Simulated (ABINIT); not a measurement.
# Ag2S (Fm-3m) in ABINIT: settings compared, part 2 of 2

ABINIT 10.8.3 (patched build). Earlier steps stand in the parts before.

## Step 3: Band structure, LDA

The input, run.abi:

```
# Datasets: ground state, then fixed potential
ndtset 2

# Pseudopotentials
pp_dirpath "./"
pseudos "Ag.LDA_PW-JTH.xml, S.LDA_PW-JTH.xml"

# Structure
acell 4.4179861983 4.4179861983 4.4179861983 Angstrom
rprim
     0.0000000000     0.7071067812     0.7071067812
     0.7071067812     0.0000000000     0.7071067812
     0.7071067812     0.7071067812     0.0000000000
ntypat 2
znucl 47 16
natom 3
typat 1 1 2
xred
     0.2500000000     0.2500000000     0.2500000000
     0.7500000000     0.7500000000     0.7500000000
     0.0000000000     0.0000000000     0.0000000000

# Plane-wave basis
ecut 20.0
pawecutdg 40.0

# Exchange and correlation
ixc 7

# Bands and occupations
occopt 3
tsmear 0.05 eV

# SCF cycle
nstep 100

# Output
iomode 3
prtwf 0
prteig 0
prtebands 0
enunit 1
prtden1 1

# Dataset 1
kptopt1 1
ngkpt1 7 7 7
nshiftk1 1
shiftk1 0.0 0.0 0.0
nband1 18
tolvrs1 1.0e-9

# Dataset 2: bands along G-X-W-K-G-L-U-W-L-K
iscf2 -2
getden2 1
nband2 24
nbdbuf2 4
tolwfr2 1.0e-11
kptopt2 -9
ndivsm2 5
prteig2 1
prtvol2 -3
kptbounds2
     0.0000000000     0.0000000000     0.0000000000
     0.5000000000     0.0000000000     0.5000000000
     0.5000000000     0.2500000000     0.7500000000
     0.3750000000     0.3750000000     0.7500000000
     0.0000000000     0.0000000000     0.0000000000
     0.5000000000     0.5000000000     0.5000000000
     0.6250000000     0.2500000000     0.6250000000
     0.5000000000     0.2500000000     0.7500000000
     0.5000000000     0.5000000000     0.5000000000
     0.3750000000     0.3750000000     0.7500000000
```

Potentials or basis: JTH PAW LDA v2.0.

On the command line:

```console
$ abinit run.abi > log 2>&1
```

run.abo:

```text
.Version 10.8.3 of ABINIT
 DATASET    1 : space group Fm -3 m (#225); Bravais cF (face-center cubic)
================================================================================
 Values of the parameters that define the memory need for DATASET  1.
     intxc =       0    ionmov =       0      iscf =      17    lmnmax =      18
     lnmax =       6     mgfft =      36  mpssoang =       3    mqgrid =    3001
     natom =       3  nloc_mem =       2    nspden =       1   nspinor =       1
    nsppol =       1      nsym =      48    n1xccc =       1    ntypat =       2
    occopt =       3   xclevel =       1
       mpw =        1788          nfft =       46656          nkpt =          20
 PAW method is used; the additional fine FFT grid is defined by:
   mgfftf=        48    nfftf =    110592
================================================================================
================================================================================

 DATASET    2 : space group Fm -3 m (#225); Bravais cF (face-center cubic)
================================================================================
 Values of the parameters that define the memory need for DATASET  2.
     intxc =       0    ionmov =       0      iscf =      -2    lmnmax =      18
     lnmax =       6     mgfft =      36  mpssoang =       3    mqgrid =    3001
     natom =       3  nloc_mem =       2    nspden =       1   nspinor =       1
    nsppol =       1      nsym =      48    n1xccc =       1    ntypat =       2
    occopt =       3   xclevel =       1
       mpw =        1803          nfft =       46656          nkpt =          87
 PAW method is used; the additional fine FFT grid is defined by:
   mgfftf=        48    nfftf =    110592
================================================================================
================================================================================

--------------------------------------------------------------------------------
------------- Echo of variables that govern the present computation ------------
--------------------------------------------------------------------------------
 -outvars: echo values of preprocessed input variables --------
            acell      8.3487839428E+00  8.3487839428E+00  8.3487839428E+00 Bohr
              amu      1.07868200E+02  3.20660000E+01
             ecut      2.00000000E+01 Hartree
           enunit           1
           getden1          0
           getden2          1
             iscf1         17
             iscf2         -2
              ixc           7
           jdtset        1    2
           kptopt1          1
           kptopt2         -9
         kptrlatt        7    0    0      0    7    0      0    0    7
          kptrlen1     5.84414876E+01
          kptrlen2     3.00000000E+01
            natom           3
            nband1         18
            nband2         24
           nbdbuf1          0
           nbdbuf2          4
           ndtset           2
           ndivsm1          0
           ndivsm2          5
            ngfft          36      36      36
          ngfftdg          48      48      48
             nkpt1         20
             nkpt2         87
            nstep         100
[... 976 lines left out ...]
 -1.6134E-02 -1.4921E-02 -1.3205E-02 -2.8311E-03 -2.1148E-03 -1.6088E-03
  4.1782E-02  5.9054E-02  2.0539E-01  2.6793E-01  2.9427E-01  3.6242E-01
  3.7777E-01  4.6202E-01  5.2072E-01  5.4147E-01  5.7587E-01  5.9938E-01

--- !ResultsGS
iteration_state: {dtset: 2, }
comment   : Summary of ground state results
lattice_vectors:
- [  0.0000000,   5.9034817,   5.9034817, ]
- [  5.9034817,   0.0000000,   5.9034817, ]
- [  5.9034817,   5.9034817,   0.0000000, ]
lattice_lengths: [   8.34878,    8.34878,    8.34878, ]
lattice_angles: [ 60.000,  60.000,  60.000, ] # degrees, (23, 13, 12)
lattice_volume:   4.1148563E+02
convergence: {deltae:  0.000E+00, res2:  0.000E+00, residm:  9.997E-12, diffor:  0.000E+00, }
etotal    :  -8.70425104E+01
entropy   :   0.00000000E+00
fermie    :   1.16007682E-01
cartesian_stress_tensor: null
pressure_GPa: null
xred      :
- [  2.5000E-01,   2.5000E-01,   2.5000E-01, Ag]
- [  7.5000E-01,   7.5000E-01,   7.5000E-01, Ag]
- [  0.0000E+00,   0.0000E+00,   0.0000E+00,  S]
cartesian_forces: null
force_length_stats: {min: null, max: null, mean: null, }
...

 Integrated electronic density in atomic spheres:
 ------------------------------------------------
 Atom  Sphere_radius  Integrated_density
    1        2.51516          9.71735608
    2        2.51516          9.71735608
    3        1.90380          3.48163549

================================================================================

 ----iterations are completed or convergence reached----

 Mean square residual over all n,k,spin=   43.282E-13; max=  99.970E-13
 reduced coordinates (array xred) for    3 atoms
       0.250000000000      0.250000000000      0.250000000000
       0.750000000000      0.750000000000      0.750000000000
       0.000000000000      0.000000000000      0.000000000000

 cartesian coordinates (angstrom) at end:
    1      1.56199400003297     1.56199400003297     1.56199400003297
    2      4.68598200009891     4.68598200009891     4.68598200009891
    3      0.00000000000000     0.00000000000000     0.00000000000000
 length scales=  8.348783942828  8.348783942828  8.348783942828 bohr
              =  4.417986198300  4.417986198300  4.417986198300 angstroms
 Eigenvalues (   eV  ) for nkpt=  87  k points:
 kpt#   1, nband= 24, wtk=  1.00000, kpt=  0.0000  0.0000  0.0000 (reduced coord)
 -10.03370   -2.43652   -2.43652   -2.43652   -1.53517   -1.53517    0.04389    0.04389
   0.04389    0.59149    0.59149    1.73381    3.12619    3.12619    3.12619    7.43273
   7.43273    7.43273   11.13702   13.48709   13.48709   13.48709   13.52312   13.52312
 kpt#   2, nband= 24, wtk=  1.00000, kpt=  0.0357  0.0000  0.0357 (reduced coord)
 -10.02768   -2.44820   -2.42641   -2.42641   -1.53239   -1.52342    0.03289    0.03289
   0.04460    0.56627    0.59110    1.72113    3.10243    3.10243    3.16032    7.37425
   7.46026    7.46026   11.26249   12.83993   13.51747   13.53640   13.53640   14.06137
 kpt#   3, nband= 24, wtk=  1.00000, kpt=  0.0714  0.0000  0.0714 (reduced coord)
 -10.00990   -2.48156   -2.39626   -2.39626   -1.52415   -1.48901    0.00092    0.00092
   0.04656    0.49261    0.58994    1.68437    3.03216    3.03216    3.25978    7.22165
   7.54257    7.54257   11.61407   12.15783   13.50108   13.68246   13.68246   14.42158
 kpt#   4, nband= 24, wtk=  1.00000, kpt=  0.1071  0.0000  0.1071 (reduced coord)
  -9.98116   -2.53207   -2.34665   -2.34665   -1.51088   -1.43426   -0.04919   -0.04919
   0.04895    0.37652    0.58807    1.62669    2.91827    2.91827    3.41677    7.02062
   7.67842    7.67842   11.50229   12.13999   13.47358   13.91999   13.91999   14.63978
 kpt#   5, nband= 24, wtk=  1.00000, kpt=  0.1429  0.0000  0.1429 (reduced coord)
[... 317 lines left out ...]
  -0.27405   -0.20399   -0.16523   -0.08966    1.39827    2.00366    5.31035    7.61520
   7.79088    9.69957   10.46685   12.48436   13.89530   14.93599   15.29307   15.89974
 kpt#  85, nband= 24, wtk=  1.00000, kpt=  0.4028  0.4028  0.6944 (reduced coord)
  -9.56794   -2.38464   -1.88133   -1.72297   -1.01537   -1.00724   -0.60348   -0.38850
  -0.28839   -0.16981   -0.12084   -0.11224    1.26166    1.85233    5.48327    7.60022
   7.77213    9.95253   10.10859   12.40692   14.14989   15.20215   15.48633   15.78985
 kpt#  86, nband= 24, wtk=  1.00000, kpt=  0.3889  0.3889  0.7222 (reduced coord)
  -9.55562   -2.45871   -1.83010   -1.66946   -1.06634   -1.04416   -0.49978   -0.35915
  -0.33697   -0.12498   -0.12487   -0.08026    1.17645    1.71733    5.56781    7.47919
   7.88460    9.89276   10.15649   12.42945   14.23615   15.00381   15.68058   16.03045
 kpt#  87, nband= 24, wtk=  1.00000, kpt=  0.3750  0.3750  0.7500 (reduced coord)
  -9.54837   -2.53451   -1.77677   -1.62212   -1.11188   -1.06522   -0.43902   -0.40603
  -0.35934   -0.07704   -0.05755   -0.04378    1.13695    1.60694    5.58883    7.29085
   8.00755    9.86202   10.27960   12.57211   14.16952   14.73407   15.67016   16.30988

== END DATASET(S) ==============================================================
================================================================================

 -outvars: echo values of variables after computation  --------
            acell      8.3487839428E+00  8.3487839428E+00  8.3487839428E+00 Bohr
           etotal1    -8.7042510408E+01
            fcart1    -0.0000000000E+00 -0.0000000000E+00 -0.0000000000E+00
                      -0.0000000000E+00 -0.0000000000E+00 -0.0000000000E+00
                      -0.0000000000E+00 -0.0000000000E+00 -0.0000000000E+00
            rprim      0.0000000000E+00  7.0710678120E-01  7.0710678120E-01
                       7.0710678120E-01  0.0000000000E+00  7.0710678120E-01
                       7.0710678120E-01  7.0710678120E-01  0.0000000000E+00
           strten1     2.7274625993E-04  2.7274625993E-04  2.7274625993E-04
                       0.0000000000E+00  0.0000000000E+00  0.0000000000E+00
           xangst      1.5619940000E+00  1.5619940000E+00  1.5619940000E+00
                       4.6859820001E+00  4.6859820001E+00  4.6859820001E+00
                       0.0000000000E+00  0.0000000000E+00  0.0000000000E+00
             xred      2.5000000000E-01  2.5000000000E-01  2.5000000000E-01
                       7.5000000000E-01  7.5000000000E-01  7.5000000000E-01
                       0.0000000000E+00  0.0000000000E+00  0.0000000000E+00
 Calculation completed.
```

Wall time 81 s (1 thread of Arm Neoverse V1, shared host); peak memory 0.15 GiB.

Results:

```yaml
Free_energy: -2368.5474 eV
Pressure: -8.0 GPa
Band_gap_on_the_k_mesh: none (metal or under the smearing width)
Valence_electrons_inside_the_program's_atomic_spheres: Ag 9.72; S 3.48
```

Levels at the corners of the path, in eV from the Fermi level:
| point | band 10 | band 11 | band 12 | band 13 | band 14 | band 15 | band 16 | band 17 | band 18 | band 19 |
| --- | --- | --- | --- | --- | --- | --- | --- | --- | --- | --- |
| Γ | -2.57 | -2.57 | -1.42 | -0.03 | -0.03 | -0.03 | 4.28 | 4.28 | 4.28 | 7.98 |
| X | -3.03 | -2.60 | -2.27 | -2.27 | -2.09 | 2.18 | 2.67 | 5.39 | 7.87 | 7.87 |
| W | -3.33 | -3.26 | -3.16 | -2.03 | -2.03 | 4.22 | 4.22 | 4.34 | 4.52 | 9.01 |
| K | -3.23 | -3.21 | -3.20 | -2.02 | -1.55 | 2.43 | 4.13 | 4.85 | 6.71 | 7.12 |
| Γ | -2.57 | -2.57 | -1.42 | -0.03 | -0.03 | -0.03 | 4.28 | 4.28 | 4.28 | 7.98 |
| L | -3.64 | -3.64 | -3.26 | -0.51 | -0.51 | 0.46 | 4.78 | 5.49 | 5.49 | 8.02 |
| U | -3.23 | -3.21 | -3.20 | -2.02 | -1.55 | 2.43 | 4.13 | 4.85 | 6.71 | 7.12 |
| W | -3.33 | -3.26 | -3.16 | -2.03 | -2.03 | 4.22 | 4.22 | 4.34 | 4.52 | 9.01 |
| L | -3.64 | -3.64 | -3.26 | -0.51 | -0.51 | 0.46 | 4.78 | 5.49 | 5.49 | 8.02 |
| K | -3.23 | -3.21 | -3.20 | -2.02 | -1.55 | 2.43 | 4.13 | 4.85 | 6.71 | 7.12 |

## Step 4: Equation of state, revPBE+D3

The input, run.abi:

```
# Datasets: one volume each
ndtset 7
getwfk -1
scalecart1 3*0.9795861087
scalecart2 3*0.9864848297
scalecart3 3*0.9932883884
scalecart4 3*1.0000000000
scalecart5 3*1.0066227096
scalecart6 3*1.0131594038
scalecart7 3*1.0196128224

# Pseudopotentials
pp_dirpath "./"
pseudos "Ag.GGA_PBE-JTH.xml, S.GGA_PBE-JTH.xml"

# Structure
acell 8.3487839371 8.3487839371 8.3487839371
rprim
     0.0000000000     0.7071067812     0.7071067812
     0.7071067812     0.0000000000     0.7071067812
     0.7071067812     0.7071067812     0.0000000000
ntypat 2
znucl 47 16
natom 3
typat 1 1 2
xred
     0.2500000000     0.2500000000     0.2500000000
     0.7500000000     0.7500000000     0.7500000000
     0.0000000000     0.0000000000     0.0000000000

# Plane-wave basis
ecut 544.227725 eV
pawecutdg 40.0

# k points
kptopt 1
ngkpt 7 7 7
nshiftk 1
shiftk 0.0 0.0 0.0

# Exchange and correlation
ixc 14
vdw_xc 6

# Bands and occupations
nband 18
occopt 3
tsmear 0.05 eV

# SCF cycle
nstep 100
tolvrs 1.0e-9

# Output
iomode 3
prtwf 1
prtden 0
prteig 0
prtebands 0
enunit 2
```

Potentials or basis: JTH PAW PBE v2.0.

On the command line:

```console
$ abinit run.abi > log 2>&1
```

Run time: 2.8 min. Hardware: 1 thread of Arm Neoverse V1, shared host; peak memory 0.18 GiB.

Results (log left out):

| Quantity | Value |
| --- | --- |
| Equilibrium volume | 19.52 Å³/atom |
| Bulk modulus | 55 GPa |
| Pressure derivative of the bulk modulus | 5.5 |

Energy against volume, from the lowest point:
```
volume (Å³/atom)  energy (meV/atom)
          19.106               1.56
          19.512               0.00
          19.919               1.37
          20.325               5.28
          20.732              11.36
          21.138              19.41
          21.545              29.14
```

Caveat: pressures at fixed basis lie under the slope of the energies; the PAW data sets were made with another functional, which shifts forces and pressure a little.

## Step 5: The runs side by side

```tsv
task	level	potentials or basis	gap on the mesh (eV)	pressure (GPa)
band structure	SOGGA	JTH PAW PBE v2.0	none	-6.3
band structure	LDA	JTH PAW LDA v2.0	none	-8.0
equation of state	revPBE+D3	JTH PAW PBE v2.0	-	-
```

Alike in all rows: no spin polarisation; cell as given; k mesh 7 × 7 × 7; cutoff (eV) 544; smearing fermi-dirac 0.05 eV.

Caveats: the PAW data sets were made with another functional, which shifts forces and pressure a little (some runs); pressures at fixed basis lie under the slope of the energies (some runs).

Total energies depend on the potentials used, so only differences within one code and one set of settings carry meaning.
